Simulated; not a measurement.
# VPt₂: do energies and stresses tell the same story?

Computed with DFT PBEsol, scalar-relativistic, plane waves, PAW.

Plane waves to 420 eV, a k mesh through Γ of 18×18×18 on the computed 3-atom cell and Gaussian smearing (0.10 eV); no spin polarisation.

Relaxed cell: Immm, a = 2.707 Å, b = 3.784 Å, c = 8.300 Å, α = 90.00°, β = 90.00°, γ = 90.00°, 3 atoms in the primitive cell. Whether it is the stable form of this composition wasn't checked.

Energies at zero smearing and pressures from the stress tensor, at volumes with shape and atoms relaxed:
```
V (Å³/atom) E − E(first) (meV/atom) P (GPa)
     12.898                     0.00    33.05
     13.324                   -69.86    20.03
     13.749                  -108.05     9.12
     14.174                  -119.73     0.00
     14.599                  -109.25    -7.61
     15.025                   -80.29   -13.95
     15.591                   -18.26   -20.75
```

Q: Check P = −dE/dV between neighbouring volumes, and get the bulk modulus from the pressures alone.

A: With 1 eV/Å³ = 160.2 GPa:
| middle V (Å³/atom) | −ΔE/ΔV (GPa) | mean P (GPa) |
| --- | --- | --- |
| 13.111 | 26.322 | 26.541 |
| 13.536 | 14.388 | 14.576 |
| 13.961 | 4.401 | 4.563 |
| 14.387 | -3.948 | -3.805 |
| 14.812 | -10.910 | -10.783 |
| 15.308 | -17.528 | -17.351 |

The two differ by 0.22 GPa at most. The mean of two end pressures misses the average over a step by about ΔV² P″/12, up to 0.19 GPa here; with that taken off 0.03 GPa remains. The stress is the derivative of the free energy, not of the energy at zero smearing, and with free energies 0.00 GPa remains. Around V = 14.174 Å³/atom, the two neighbours give B = −V ΔP/ΔV = 14.174 × 16.74 / 0.850 = 278.9 GPa, against B0 = 277.1 GPa from the Birch–Murnaghan fit of the energies.

Spin-orbit coupling is left out, which matters for the bands of heavy elements.

A ferromagnetic start lost its moments in a first run, so spin was left out; other magnetic orders weren't tried.

Wall-clock times with 3 atoms in the input, where recorded: PBEsol fixed-volume relaxation (6 runs), 2.5 to 3.1 min each on one thread of Arm Neoverse V2; PBEsol single point, 2.9 min on one thread of Arm Neoverse V2; PBEsol cell relaxation, 7.4 min on one thread of Arm Neoverse V1. Launch command: `dft run input.yaml --threads 1 --pin off --max-ram 2560MiB --backend cpu --events-out ev --progress --plain --runs-dir out`. The times give a sense of scale, and aren't a controlled comparison. The hosts were shared, and the program was a development build.
